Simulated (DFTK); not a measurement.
# LaSb (Fm-3m) in DFTK: notebook

Aim: see how the results for LaSb move with the level of theory and the settings. Levels: PBE, PBEsol. Tasks: single point.

Everything below comes from runs of DFTK 0.8.2. Logs are shortened: lines on timing, memory, paths and dates and some standing lists are left out, and cuts for length are marked.

**1. The structure**

It takes space group Fm-3m (No. 225, cubic). The conventional cell has a = 6.490 Å, b = 6.490 Å, c = 6.490 Å, α = 90.00°, β = 90.00°, γ = 90.00°. La (site symmetry m-3m) is surrounded by 6 Sb at 3.25 Å. Sb (site symmetry m-3m) has 6 La at 3.25 Å as nearest neighbours.

**2. Single point, PBE**

run.jl

```julia
using DFTK
using PseudoPotentialData
using Unitful, UnitfulAtomic
using LinearAlgebra, Printf
include("save.jl")
disable_threading()

# lattice vectors are the columns
lattice = austrip(1u"Å") * [           0.0          3.245          3.245;
                    3.245            0.0          3.245;
                    3.245          3.245            0.0]
symbols   = [:La, :Sb]
positions = [[0.0, 0.0, 0.0],
             [0.5, 0.5, 0.5]]
pseudopotentials = PseudoFamily("dojo.nc.sr.pbe.v0_4_1.standard.upf")
elements = Dict(s => ElementPsp(s, pseudopotentials) for s in unique(symbols))
atoms    = [elements[s] for s in symbols]

build_model(lattice, positions; symmetries=true) =
    model_DFT(lattice, atoms, positions;
              functionals=PBE(),
              temperature=austrip(0.05u"eV"),
              smearing=Smearing.FermiDirac(),
              symmetries)
Ecut  = 55.0  # hartree
kgrid = [7, 7, 7]
tol   = 1e-6
to_GPa = ustrip(uconvert(u"GPa", 1u"hartree/bohr^3"))

model = build_model(lattice, positions)
basis = PlaneWaveBasis(model; Ecut, kgrid)
display(basis)
scfres = self_consistent_field(basis;
                               tol,
                               nbandsalg=AdaptiveBands(model; n_bands_converge=18))
display(scfres.energies)
@printf "Fermi level: %.6f eV\n" ustrip(auconvert(u"eV", something(scfres.εF, NaN)))
forces = compute_forces_cart(scfres)
println("Forces (eV/Å)")
for (s, f) in zip(symbols, forces)
    @printf "%-3s %12.6f %12.6f %12.6f\n" s ustrip.(auconvert.(u"eV/Å", f))...
end
stress = compute_stresses_cart(scfres)
println("Stress (GPa)")
display(round.(stress * to_GPa; digits=4))
println("Levels at the first k-point (eV): ", round.(ustrip.(auconvert.(u"eV", scfres.eigenvalues[1][1:scfres.n_bands_converge])); digits=4))
save_scf!(scfres; forces, stress)
```

Potentials or basis: dojo.nc.sr.pbe.v0_4_1.standard.upf (PBE).

Launch:

```bash
$ julia --threads=1 run.jl  # save.jl only writes the numbers to a file and isn't shown; printed stress counts tension as positive; times include loading and compiling
```

Log:

```text
PlaneWaveBasis discretization:

    Ecut                 : 55.0 Ha
    fft_size             : (60, 60, 60), 216000 total points
    kgrid                : MonkhorstPack([7, 7, 7])
    num.   red. kpoints  : 343
    num. irred. kpoints  : 20

    Discretized Model(gga_x_pbe+gga_c_pbe, 3D):
        lattice (in Bohr)    : [0         , 6.13216   , 6.13216   ]
                               [6.13216   , 0         , 6.13216   ]
                               [6.13216   , 6.13216   , 0         ]
        unit cell volume     : 461.18 Bohr³

        atoms                : LaSb
        pseudopot. family    : PseudoFamily("dojo.nc.sr.pbe.v0_4_1.standard.upf")

        num. electrons       : 26
        spin polarization    : none
        temperature          : 0.0018375 Ha
        smearing             : DFTK.Smearing.FermiDirac()

        terms                : Kinetic()
                               AtomicLocal()
                               AtomicNonlocal()
                               Ewald(nothing)
                               PspCorrection()
                               Hartree()
                               Xc(gga_x_pbe, gga_c_pbe)
                               Entropy()
n     Energy            log10(ΔE)   log10(Δρ)   Diag   Δtime
---   ---------------   ---------   ---------   ----   ------
  1   -126.1466409157                   -0.96   14.3    18.3s
  2   -126.1541906736       -2.12       -1.42    1.4    6.30s
  3   -126.1544810845       -3.54       -1.70    9.8    12.2s
  4   -126.1548025632       -3.49       -2.01    4.7    7.62s
  5   -126.1549771876       -3.76       -2.15    8.8    10.1s
  6   -126.1550018942       -4.61       -2.24    6.3    8.70s
  7   -126.1550244342       -4.65       -2.35    8.2    8.92s
  8   -126.1550373219       -4.89       -2.51    8.2    9.44s
  9   -126.1550451710       -5.11       -2.84    9.4    10.5s
 10   -126.1550473510       -5.66       -3.31   10.4    11.8s
 11   -126.1550476475       -6.53       -4.06   11.9    12.8s
 12   -126.1550476575       -8.00       -4.35   12.2    13.9s
 13   -126.1550476592       -8.76       -5.07   10.3    11.0s
 14   -126.1550476595       -9.59       -5.52   12.5    13.8s
 15   -126.1550476595      -11.13       -6.36   11.1    13.2s
Energy breakdown (in Ha):
    Kinetic             61.6843165
    AtomicLocal         -93.0658634
    AtomicNonlocal      -15.7131501
    Ewald               -79.3347583
    PspCorrection       3.1848284
    Hartree             28.2293547
    Xc                  -31.1396780
    Entropy             -0.0000974

    total               -126.155047659497
Fermi level: 6.546789 eV
Forces (eV/Å)
La      0.000000    -0.000000    -0.000000
Sb      0.000000     0.000000     0.000000
Stress (GPa)
3×3 StaticArraysCore.SMatrix{3, 3, Float64, 9} with indices SOneTo(3)×SOneTo(3):
 -1.4624  -0.0      0.0
  0.0     -1.4624  -0.0
 -0.0      0.0     -1.4624
Levels at the first k-point (eV): [-25.9178, -21.1235, -21.1235, -21.0954, -21.0954, -21.0954, -9.5367, -9.5367, -9.5367, -2.3343, 6.8136, 6.8136, 6.8136, 7.8991, 7.8991, 7.8991, 8.5538, 8.5888]
```

Wall time 4.7 min (1 thread of Intel Xeon Platinum 8488C (Sapphire Rapids), shared host); peak memory 2.2 GiB.

Results:

| Item | Value |
| --- | --- |
| Free energy | -3432.8537 eV |
| Pressure | 1.5 GPa |
| Band gap on the k mesh | none (metal or under the smearing width) |

Levels at points of the mesh, in eV from the Fermi level:
```tsv
k point	band 9	band 10	band 11	band 12	band 13	band 14	band 15	band 16	band 17	band 18
(0.00, 0.00, 0.00)	-16.08	-8.88	0.27	0.27	0.27	1.35	1.35	1.35	2.01	2.04
```

The run has no spin-orbit coupling, so splittings on La, Sb are missing.

**3. Single point, PBEsol**

run.jl: that of step 2 with these lines changed.

```diff
@@ -14,3 +14,3 @@
              [0.5, 0.5, 0.5]]
-pseudopotentials = PseudoFamily("dojo.nc.sr.pbe.v0_4_1.standard.upf")
+pseudopotentials = PseudoFamily("dojo.nc.sr.pbesol.v0_4_1.standard.upf")
 elements = Dict(s => ElementPsp(s, pseudopotentials) for s in unique(symbols))
@@ -20,3 +20,3 @@
     model_DFT(lattice, atoms, positions;
-              functionals=PBE(),
+              functionals=PBEsol(),
               temperature=austrip(0.05u"eV"),
```

Potentials or basis: dojo.nc.sr.pbesol.v0_4_1.standard.upf (PBEsol).

Launch:

```bash
$ julia --threads=1 run.jl  # save.jl only writes the numbers to a file and isn't shown; printed stress counts tension as positive; times include loading and compiling
```

Log:

```text
PlaneWaveBasis discretization:

    Ecut                 : 55.0 Ha
    fft_size             : (60, 60, 60), 216000 total points
    kgrid                : MonkhorstPack([7, 7, 7])
    num.   red. kpoints  : 343
    num. irred. kpoints  : 20

    Discretized Model(gga_x_pbe_sol+gga_c_pbe_sol, 3D):
        lattice (in Bohr)    : [0         , 6.13216   , 6.13216   ]
                               [6.13216   , 0         , 6.13216   ]
                               [6.13216   , 6.13216   , 0         ]
        unit cell volume     : 461.18 Bohr³

        atoms                : LaSb
        pseudopot. family    : PseudoFamily("dojo.nc.sr.pbesol.v0_4_1.standard.upf")

        num. electrons       : 26
        spin polarization    : none
        temperature          : 0.0018375 Ha
        smearing             : DFTK.Smearing.FermiDirac()

        terms                : Kinetic()
                               AtomicLocal()
                               AtomicNonlocal()
                               Ewald(nothing)
                               PspCorrection()
                               Hartree()
                               Xc(gga_x_pbe_sol, gga_c_pbe_sol)
                               Entropy()
n     Energy            log10(ΔE)   log10(Δρ)   Diag   Δtime
---   ---------------   ---------   ---------   ----   ------
  1   -125.9796514554                   -0.96   13.7    19.6s
  2   -125.9870811065       -2.13       -1.43    1.2    6.70s
  3   -125.9873486632       -3.57       -1.72   11.1    13.2s
  4   -125.9876623005       -3.50       -2.01    5.2    9.21s
  5   -125.9878136172       -3.82       -2.14    8.6    11.1s
  6   -125.9878462256       -4.49       -2.23    6.6    10.2s
  7   -125.9878724911       -4.58       -2.34    7.3    11.3s
  8   -125.9878832220       -4.97       -2.47    8.2    10.1s
  9   -125.9878933029       -5.00       -2.76    8.4    10.4s
 10   -125.9878954128       -5.68       -3.01    9.2    10.8s
 11   -125.9878964380       -5.99       -3.99   11.1    12.6s
 12   -125.9878965086       -7.15       -4.31   11.7    14.3s
 13   -125.9878965089       -9.55       -4.55   10.9    12.5s
 14   -125.9878965103       -8.86       -4.82    8.7    11.0s
 15   -125.9878965110       -9.14       -5.24    9.8    12.5s
 16   -125.9878965111       -9.98       -6.06   10.5    12.2s
Energy breakdown (in Ha):
    Kinetic             61.5771344
    AtomicLocal         -93.3389716
    AtomicNonlocal      -15.3468726
    Ewald               -79.3347583
    PspCorrection       3.1256434
    Hartree             28.1815536
    Xc                  -30.8515282
    Entropy             -0.0000973

    total               -125.987896511112
Fermi level: 6.462508 eV
Forces (eV/Å)
La     -0.000000     0.000000     0.000000
Sb      0.000000     0.000000     0.000000
Stress (GPa)
3×3 StaticArraysCore.SMatrix{3, 3, Float64, 9} with indices SOneTo(3)×SOneTo(3):
  0.9844  -0.0      0.0
  0.0      0.9844  -0.0
 -0.0      0.0      0.9844
Levels at the first k-point (eV): [-25.9668, -21.1429, -21.1429, -21.1139, -21.1139, -21.1139, -9.5677, -9.5677, -9.5677, -2.4398, 6.7404, 6.7404, 6.7404, 7.7932, 7.7932, 7.7932, 8.4695, 8.5126]
```

Run time: 4.9 min. Hardware: 1 thread of Intel Xeon 6975P-C (Granite Rapids), shared host; peak memory 2.2 GiB.

Results:

* Free energy: -3428.3053 eV
* Pressure: -1.0 GPa
* Band gap on the k mesh: none (metal or under the smearing width)

Levels at points of the mesh, in eV from the Fermi level:
| k point | band 11 | band 12 | band 13 | band 14 | band 15 | band 16 |
| --- | --- | --- | --- | --- | --- | --- |
| (0.00, 0.00, 0.00) | 0.28 | 0.28 | 0.28 | 1.33 | 1.33 | 1.33 |

The run has no spin-orbit coupling, so splittings on La, Sb are missing.
